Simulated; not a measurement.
Method: DFT PBE, scalar-relativistic, plane waves, PAW. Settings: cutoff 420 eV, Γ-centred meshes spaced at most about 0.3 Å⁻¹ (2π included), Gaussian smearing. No spin polarisation.

Temperature and zero-point effects are left out.

Problem. Which of these relaxed structures of BaZnF₄ is the lowest in energy?
1.

```cif
data_structure
_symmetry_space_group_name_H-M 'Cmmm'
_symmetry_Int_Tables_number 65
_cell_length_a 7.4805
_cell_length_b 7.7584
_cell_length_c 3.6744
_cell_angle_alpha 90.000
_cell_angle_beta 90.000
_cell_angle_gamma 90.000
_cell_volume 213.25
loop_
_atom_site_label
_atom_site_type_symbol
_atom_site_symmetry_multiplicity
_atom_site_Wyckoff_symbol
_atom_site_fract_x
_atom_site_fract_y
_atom_site_fract_z
_atom_site_occupancy
Ba1 Ba 2 d 0.00000 0.00000 0.50000 1
Zn1 Zn 2 b 0.50000 0.00000 0.00000 1
F1 F 4 g 0.23979 0.00000 0.00000 1
F2 F 4 j 0.50000 0.83178 0.50000 1
```

2.

```cif
data_structure
_symmetry_space_group_name_H-M 'P2_1'
_symmetry_Int_Tables_number 4
_cell_length_a 5.7106
_cell_length_b 5.9609
_cell_length_c 5.9629
_cell_angle_alpha 90.000
_cell_angle_beta 93.105
_cell_angle_gamma 90.000
_cell_volume 202.68
loop_
_atom_site_label
_atom_site_type_symbol
_atom_site_symmetry_multiplicity
_atom_site_Wyckoff_symbol
_atom_site_fract_x
_atom_site_fract_y
_atom_site_fract_z
_atom_site_occupancy
Ba1 Ba 2 a 0.01584 0.50876 0.26864 1
Zn1 Zn 2 a 0.46822 0.95905 0.20452 1
F1 F 2 a 0.35257 0.69564 0.99667 1
F2 F 2 a 0.23774 0.36364 0.64960 1
F3 F 2 a 0.71622 0.33054 0.54127 1
F4 F 2 a 0.80758 0.64317 0.88503 1
```

Solution. 2. The other, cell 1, lies 88 meV/atom higher. Forms: cell 2 P2_1; cell 1 Cmmm. Counting F atoms around Ba and Zn (those within 1.25 times the shortest such distance or 1.15 times the sum of covalent radii; a plus sign parts nearer from farther groups): cell 2 has Ba 7+1, Zn 5; cell 1 has Ba 6, Zn 2+4. Origin: cell 1, invented; cell 2, invented, then shaken at random and relaxed again. The lowest form computed isn't among them: it has space group Cmc2_1 (No. 36), 15.7 Å³/atom, is reached from a measured cell (COD) and lies 49 meV/atom below the best shown.

Cells relaxed within their symmetry can be saddle points. Some structure types and database cells were kept out of the candidates from the start, so a known form may be missing.
